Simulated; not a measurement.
**LaCuSO, a database entry at a rescaled volume**

```
O S La Cu
1.0
     4.02639    0.00000    0.00000
     0.00000    4.02639    0.00000
     0.00000    0.00000    8.58166
O S La Cu
2 2 2 2
Direct
  0.25000 0.75000 0.00000
  0.75000 0.25000 0.00000
  0.25000 0.25000 0.66100
  0.75000 0.75000 0.33900
  0.25000 0.25000 0.14780
  0.75000 0.75000 0.85220
  0.25000 0.75000 0.50000
  0.75000 0.25000 0.50000
```

The numbers come from plane-wave PAW DFT: r2SCAN, collinear spin, 500 eV, 6×6×3 Γ-centred k points, methfessel-paxton occupations (width 0.0116 eV). Nothing was relaxed.

The state carries no moments; the state need not be the lowest.

(1) Is it stable against the elements?

(2) Is there a gap, and of what kind?

(3) What does the stress say?

(4) Describe some of the short contacts.

(5) Where is the largest force?

Origin: a database entry at a rescaled volume. Caveats: the input typed no starting moments; f levels without a U or exact exchange are poorly placed.

Answers

(1) -2.26 eV an atom against the elements' usual phases (free molecules for gases, crystals otherwise, with no correction for O₂ or N₂), so it is bound against them; other compounds may still compete. Relaxing would lower it.

(2) The gap is 1.99 eV, direct at the points sampled. A semilocal functional usually gives too small a gap.

(3) The pressure is -3.2 GPa (compression positive), so with the atoms held at these fractions the cell would first shrink.

(4) O–La at 2.38 Å: least valence density 0.45 e/Å³ and ELF 0.21 there. S–Cu at 2.44 Å: least valence density 0.38 e/Å³ and ELF 0.19 there. Cu–Cu at 2.85 Å: least valence density 0.16 e/Å³ and ELF 0.14 there. Both are smooth PAW fields, read partly inside the augmentation spheres.

(5) The largest is on S4 (and as large on other atoms): 0.31 eV/Å, components (0.00, 0.00, 0.31). It makes 56° with the line to a nearest neighbour, Cu7 at 2.44 Å.

Run time: the run behind this (8 atoms in its input) took 62 s of wall time on one thread (processor not recorded). The program was a development build.
